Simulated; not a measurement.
Ionic part of the dielectric constant of MgH2O2 at 8 GPa, mode by mode

Level of theory: DFT LDA, scalar-relativistic, plane waves, PAW. Plane waves to 420 eV; Γ-centred k mesh 9×9×6; fixed occupations. No spin polarisation. Phonons by linear response, acoustic sum rule imposed.

Symmetry: P-3m1, No. 164, trigonal system. Conventional cell: a = 3.027 Å, b = 3.027 Å, c = 4.262 Å, α = 90.00°, β = 90.00°, γ = 120.00°. Mg (site symmetry -3m) has 6 O at 2.03 Å as nearest neighbours. Around H (site symmetry 3m) lie 1 O at 0.98 Å. O (site symmetry 3m) is surrounded by 1 H at 0.98 Å.

The crystal is built of layers and no dispersion correction was added, so the binding between them is poorly described, and with it their spacing and whatever depends on it. Other phases may be more stable at this pressure.

The primitive cell has V = 33.83 Å³ and ε∞,yy = 2.843. Each polar mode adds Δε = (4.92064×10⁷/V)·S/ν² along y, with S its oscillator strength in e²/amu, ν in cm⁻¹ and V in Å³.

Q: From these modes, find each Δε and ε0,yy.
```
ν (cm⁻¹) S_yy (e²/amu)
   283.5         0.8167
   432.0         0.2294
```

A:
| ν (cm⁻¹) | Δε |
| --- | --- |
| 283.5 | 14.78 |
| 432.0 | 1.79 |

The sum is 16.570, so ε0,yy = 19.41; the run's tensor has 19.41.

Q: Where do the longitudinal modes lie for a wave vector along y?

A: At 399, 802 cm⁻¹. The Lyddane–Sachs–Teller product Π(ν_LO/ν_TO)² = 6.83 matches ε0/ε∞ = 6.83.

Cost: 1 run of about 2 core-minutes, on Arm Neoverse N1 (shared hosts).

The in-plane static response is mainly ionic, and the 283.5 cm⁻¹ mode supplies most of it. Its larger oscillator strength and its lower frequency both act in that direction, since the contribution scales as S/ν². That strength is large for a rigid translation of Mg against hydroxide, which suggests a substantial share of O–H libration, where the light, positively charged proton swings sideways. The resulting ε0,yy of 19.41 is well above what is familiar for brucite at ambient pressure. Compression probably softens the libration as protons crowd between the layers, and LDA's tendency to overstrengthen hydrogen bonding may exaggerate this.

The longitudinal mode at 802 cm⁻¹ should not be read as a giant splitting of the weak 432.0 cm⁻¹ mode alone: the macroscopic field mixes the two polar motions and gathers most of the strength in the upper longitudinal branch. The O–H stretches are polar along the layer normal, so these data do not give the dielectric anisotropy.
